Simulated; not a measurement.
Clean, relaxed (111) surface of GaSb, space group F-43m (No. 216) (top face towards +c; atoms held fixed, by place in the list: 1, 2, 3):

```
CELL_PARAMETERS angstrom
4.32129 0.00000 0.00000
-2.16065 3.74235 0.00000
0.00000 0.00000 24.93872
ATOMIC_POSITIONS crystal
Sb 0.00000 0.00000 0.34084
Ga 0.33333 0.66667 0.37621
Sb 0.33333 0.66667 0.48232
Ga 0.66667 0.33333 0.51636
Sb 0.66667 0.33333 0.62658
Ga 0.00000 0.00000 0.65848
```

Theory: DFT PBEsol, scalar-relativistic, plane waves, PAW. Settings: cutoff 420 eV, Γ-centred mesh 9×9×1 on the computed 6-atom cell, Gaussian smearing of 0.10 eV; no spin polarisation. A dipole correction removes the field between periodic images along c.

N$_{2}$ is adsorbed on the top face, one adsorbate per 16.2 Å², and relaxed from 2 starting sites (fractions of a and b). E_ads counts from the clean slab and the free adsorbate (spin-polarised where it has unpaired electrons); negative means bound. Heights count from the highest slab atom after relaxation. With the adsorbate the cell is lengthened along c to keep the vacuum.

```
                                                       start ends at E_ads (eV) height (Å)
                                    top (Ga) at (0.00, 0.00) not bound       -0.01        4.10
hollow (Sb-Sb-Sb) at (0.33, 0.67), 1.0 Å under the top layer not bound        2.72       -0.91
```

It doesn't bind at this level of theory (ends above -0.1 eV count as unbound; no dispersion correction).

Each end is the local minimum or symmetric point that its start leads to. The slab is only 7.9 Å thick, so the energies aren't converged with thickness.

Wall-clock times, where recorded: PBEsol cell relaxation (2 atoms), 30 s on one thread; PBEsol relaxation (4 runs, 2 to 8 atoms), 28 s to 2.4 min each on 1 to 2 threads. They ran on various Arm Neoverse and Intel Xeon processors (where recorded). Launch command of the longest: `dft run input.yaml --threads 2 --pin off --max-ram 5120MiB --backend cpu --events-out ev --progress --plain --runs-dir out`. Each time covers all that its run computed. Some hosts were shared, so the times are rough. The program was a development build.
